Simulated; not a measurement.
A plane-wave DFT run (scalar-relativistic PAW potentials unless the input names others): input and command.

```yaml
crystal:
  lattice:
    - [0.0, -5.5117620964, -5.5117620964]
    - [-5.5117620964, -5.5117620964, 0.0]
    - [-5.5117620964, 0.0, -5.5117620964]
  atoms:
    - { symbol: Ca, position: [0.0372353182, 0.4878807521, 0.4606694314] }
    - { symbol: Ca, position: [-0.0055164886, 0.9993511067, 0.5033108321] }
    - { symbol: Ca, position: [0.0060733869, 0.5078532136, 1.0054031596] }
    - { symbol: Ca, position: [0.0034846762, 0.9893492081, 1.002728381] }
    - { symbol: Ca, position: [0.4950887011, 0.4977213259, 0.4943478541] }
    - { symbol: Ca, position: [0.4926031604, 1.021439511, 0.4916597969] }
    - { symbol: Ca, position: [0.4612717991, 0.4879574939, 1.0364562093] }
    - { symbol: Ca, position: [0.5041955138, 0.9994176964, 0.993665822] }
    - { symbol: F, position: [0.1126506933, 0.14333539, 0.111832636] }
    - { symbol: F, position: [0.1212971386, 0.6279920014, 0.1207025954] }
    - { symbol: F, position: [0.1155478417, 0.1400482982, 0.6344851237] }
    - { symbol: F, position: [0.1239616918, 0.6163970354, 0.6206155811] }
    - { symbol: F, position: [0.6353208729, 0.1401209895, 0.1146213776] }
    - { symbol: F, position: [0.621566408, 0.6163071239, 0.1232441789] }
    - { symbol: F, position: [0.6214101614, 0.1310654213, 0.6206697065] }
    - { symbol: F, position: [0.6554840364, 0.6404036684, 0.6544985324] }
    - { symbol: F, position: [0.3772539576, 0.3721489122, 0.3764448644] }
    - { symbol: F, position: [0.3860723024, 0.869858553, 0.3852342318] }
    - { symbol: F, position: [0.3830852941, 0.3923559056, 0.8624554817] }
    - { symbol: F, position: [0.3746154753, 0.8632277954, 0.8763548419] }
    - { symbol: F, position: [0.863302027, 0.392234117, 0.3823866555] }
    - { symbol: F, position: [0.8771549981, 0.8633429609, 0.3736719823] }
    - { symbol: F, position: [0.8433084627, 0.4524122804, 0.8425276186] }
    - { symbol: F, position: [0.8772298184, 0.8753164639, 0.8763876111] }
    - { symbol: C, position: [0.7493186077, 0.6674844311, 0.7486133954] }
  host:
    lattice:
      - [0.0, 2.7558810482, 2.7558810482]
      - [2.7558810482, 0.0, 2.7558810482]
      - [2.7558810482, 2.7558810482, 0.0]
    atoms:
      - { symbol: Ca, position: [0.0, 0.0, 0.0] }
      - { symbol: F, position: [0.75, 0.75, 0.75] }
      - { symbol: F, position: [0.25, 0.25, 0.25] }
total_charge: 2
basis:
  ecutwfc: 420
  xc_grid: 2
kpoints:
  mp_grid: { grid: [2, 2, 2], shift: [0.0, 0.0, 0.0] }
hamiltonian:
  xc: pbe
scf:
  occupations: { method: fixed }
  max_iter: 50
output:
  forces: true
  eigenvalues: true
```

```bash
dft run input.yaml --threads 4 --pin off --max-ram 10240MiB --backend cpu --events-out ev --progress --plain --runs-dir out
```

Abridged log:
```
Pseudopotentials: kind: paw
Pseudopotential: Ca, paw, valence charge 10, recommended cutoff 420 eV (normal)
Pseudopotential: F, paw, valence charge 7, recommended cutoff 420 eV (normal)
Pseudopotential: C, paw, valence charge 4, recommended cutoff 420 eV (normal)
Functional definition: PBE
Crystal: 25 atoms, lattice volume = 334.889 Å³
Basis set: ecut = 420 eV, 6567 PW (Γ), exchange–correlation on 108×108×108 points (8 copies of the dense FFT grid, shifted against one another)
Bands: 122, of which v1, the nominal top of the filled ones, is band 97 counted from 1 (96 counted from 0)
Symmetry: 1 space group operations
Space group: P1 (ITA 1), of the structure as read, at distance tolerance 6.9e-5 Å
k-points: 8
Initial density: superposition of atomic densities (neutral atoms scaled as one to the charged cell's electrons: chi_scale 0, normalization atom), corrected by the library's trained network
Initial wavefunctions: pseudopotential atomic-orbital guess
Functional: x = pbe(κ = 0.804, μ = 0.21951497), c = pbe(β = 0.06672455)
SCF iter   1: F=—  HF=-27776.413954 eV  |F-HF|=—  |Δ(HF+E_count)|=         —  Δρ=4.02e-2  dr2=5.50e0  ethr=1.77e-3  ⟨swp⟩=5.4  Hψ=3235  notcnv=0  defer=180
SCF iter   2: F=—  HF=-27774.820689 eV  |F-HF|=—  |Δ(HF+E_count)|=    1.59e0  Δρ=1.40e-2  dr2=7.04e-1  ethr=1.77e-3  ⟨swp⟩=3.1  Hψ=1588  notcnv=0  defer=166
SCF iter   3: F=—  HF=-27774.625803 eV  |F-HF|=—  |Δ(HF+E_count)|=   1.95e-1  Δρ=6.13e-3  dr2=1.65e-1  ethr=3.63e-4  ⟨swp⟩=3.6  Hψ=1487  notcnv=0  defer=112
automatic band count: iteration 3 solves 113 bands in place of 122: the levels show a gap, and the empty bands left out lie too high to hold charge; the band table lists the bands solved (type scf.n_extra_bands for more)
SCF iter   4: F=—  HF=-27774.580883 eV  |F-HF|=—  |Δ(HF+E_count)|=   4.49e-2  Δρ=2.08e-3  dr2=1.50e-2  ethr=8.52e-5  ⟨swp⟩=4.2  Hψ=1457  notcnv=0  defer=112
SCF iter   5: F=—  HF=-27774.581333 eV  |F-HF|=—  |Δ(HF+E_count)|=   4.50e-4  Δρ=1.14e-3  dr2=2.89e-3  ethr=7.73e-6  ⟨swp⟩=3.2  Hψ=1778  notcnv=0  defer=112
SCF iter   6: F=—  HF=-27774.581012 eV  |F-HF|=—  |Δ(HF+E_count)|=   3.21e-4  Δρ=3.53e-4  dr2=3.11e-4  ethr=1.49e-6  ⟨swp⟩=2.8  Hψ=1539  notcnv=0  defer=112
SCF iter   7: F=—  HF=-27774.581205 eV  |F-HF|=—  |Δ(HF+E_count)|=   1.94e-4  Δρ=1.05e-4  dr2=3.53e-5  ethr=1.60e-7  ⟨swp⟩=2.0  Hψ=1549  notcnv=0  defer=112
SCF iter   8: F=—  HF=-27774.581886 eV  |F-HF|=—  |Δ(HF+E_count)|=   6.80e-4  Δρ=5.08e-5  dr2=6.87e-6  ethr=1.82e-8  ⟨swp⟩=2.0  Hψ=1640  notcnv=0  defer=111
SCF iter   9: F=—  HF=-27774.581889 eV  |F-HF|=—  |Δ(HF+E_count)|=   3.70e-6  Δρ=1.83e-5  dr2=9.75e-7  ethr=3.54e-9  ⟨swp⟩=2.0  Hψ=1533  notcnv=0  defer=112
SCF iter  10: F=-27774.581890 eV  HF=-27774.581890 eV  |F-HF|=1.05e-7  |Δ(HF+E_count)|=   7.42e-7  Δρ=4.88e-6  dr2=7.96e-8  ethr=5.15e-11  ⟨swp⟩=19.6  Hψ=5454  notcnv=0
SCF 1 converged in 10 iterations: F = -27774.581890 eV  dr2 = 7.96e-8
SCF converged after 10 iterations
Free energy (F): -27774.581890 eV
Harris-Foulkes:  -27774.581890 eV  (|F-HF|=1.05e-7)
Internal energy: -27774.581890 eV  (E = F + TS)
E sigma→0 (E₀):  -27774.581890 eV
Fermi energy:    3.808181 eV
--- Forces (eV/Å), atoms counted from 1 ---
  atom   1  Ca    -0.01179174     0.00605936     0.00025151
  atom   2  Ca    -0.00867946     0.01423587    -0.00082891
  atom   3  Ca    -0.00643907    -0.00612624     0.00494612
  atom   4  Ca     0.00482158     0.00091413    -0.00096824
  atom   5  Ca     0.00458712     0.00166513     0.00125177
  atom   6  Ca    -0.00841619    -0.00573786    -0.00202517
  atom   7  Ca     0.00619880    -0.01765362    -0.00233443
  atom   8  Ca     0.01682926    -0.00488049     0.00009307
  atom   9  F      0.00089374     0.00008179     0.00061041
  atom  10  F      0.00238000    -0.00072565     0.00140419
  atom  11  F      0.00109307     0.00297135    -0.00117503
  atom  12  F     -0.00242536    -0.00737074    -0.00220764
  atom  13  F      0.00178440     0.00204385     0.00071828
  atom  14  F     -0.00781608    -0.00055820     0.00115620
  atom  15  F      0.00074555    -0.00000643     0.00046552
  atom  16  F      0.00477478     0.00966108    -0.01588340
  atom  17  F      0.00203060     0.00116991    -0.00026909
  atom  18  F      0.00011450    -0.00028746    -0.00035959
  atom  19  F      0.00204526     0.00165448    -0.00017554
  atom  20  F     -0.00648302    -0.00037266     0.00034047
  atom  21  F      0.00090871     0.00324038     0.00062528
  atom  22  F     -0.00344546    -0.00663029     0.00011126
  atom  23  F      0.00414620     0.00803970     0.01761300
  atom  24  F      0.00070121     0.00065899    -0.00063707
  atom  25  C      0.00136984    -0.00211719    -0.00272095
```

One setting here is unusual or wrong in general: fixed occupations typed without regard to the gap (scf.occupations: {"method": "gaussian", "width": 0.01} → {"method": "fixed"}). For this cell it did little harm to the result: the run converged in 10 SCF iterations with an energy at zero smearing within 0.01 meV/atom of the reference's, largest force 0.020 eV/Å, gap on the mesh 2.65 eV. A reference run on usual settings, whose relaxation ended at this geometry, converged, and the end of its own relaxation has largest force 0.020 eV/Å, gap on the mesh 2.65 eV.

The run took 5.1 s on 4 threads of Oxide Virtual Turin-like Processor (Zen 5) (shared host), peak memory 1.2 GiB.